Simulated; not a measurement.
Wanted: the native input for a run.

```
Task                  : relaxation of cell and atoms
Functional            : PBEsol
Potentials or basis   : built-in PAW
Cutoff                : 420 eV (not typed: the program's choice for these potentials)
k mesh                : 8 × 8 × 8
Occupations           : fermi-dirac, width 0.05 eV
Spin                  : no spin polarisation
Target pressure       : 5 GPa
Target pressure (GPa) : 5
```

Crystal: TiPd.

```
Pd Ti
1.0
     3.18000    0.00000    0.00000
     0.00000    3.18000    0.00000
     0.00000    0.00000    3.18000
Pd Ti
1 1
Cartesian
  0.0000 0.0000 0.0000
  1.5900 1.5900 1.5900
```

The input as run:

input.yaml

```yaml
crystal:
  lattice:
    - [3.18, 0.0, 0.0]
    - [0.0, 3.18, 0.0]
    - [0.0, 0.0, 3.18]
  atoms:
    - { symbol: Pd, position: [0.0, 0.0, 0.0] }
    - { symbol: Ti, position: [0.5, 0.5, 0.5] }
hamiltonian:
  xc: pbesol
  pseudopotentials: { kind: paw }
kpoints:
  mp_grid: { grid: [8, 8, 8] }
scf:
  occupations: { method: fermi_dirac, width: 0.05 }
output:
  forces: true
  stress: true
  eigenvalues: true
relax:
  f_tol: 0.01
  max_steps: 40
  cell: { stress_tol: 0.05, p_target: 5.0 }
```

Potentials or basis: built-in PAW.

Run with:

```bash
$ dft run input.yaml --threads 2 --pin off --max-ram 5632MiB --backend cpu --events-out ev --progress --plain --runs-dir out
```

Results of the run:

```yaml
Relaxed_volume: 14.96 Å³/atom
Relaxed_cell: a = 3.104 Å, b = 3.104 Å, c = 3.104 Å, α = 90.00°, β = 90.00°, γ = 90.00°
Space_group_after_relaxing_to_0.05_Å: Pm-3m (No. 221)
Energy_change_on_relaxing_the_enthalpy_is_what_falls: -9.1 meV/atom
Ionic_steps: 5
Pressure_after_relaxing: 5.0 GPa
Band_gap_on_the_k_mesh: none (metal or under the smearing width)
```

Caveat: the plane-wave basis is chosen anew once the cell has moved, so the energies of steps on either side of that aren't comparable; the PAW data sets come from PBE, with cores solved anew for the run's functional, which leaves a small shift of forces and pressure.

Wall time 5.2 s on 2 threads of AMD EPYC 7R13 Processor (Zen 3), on a shared host, peak memory 0.37 GiB.
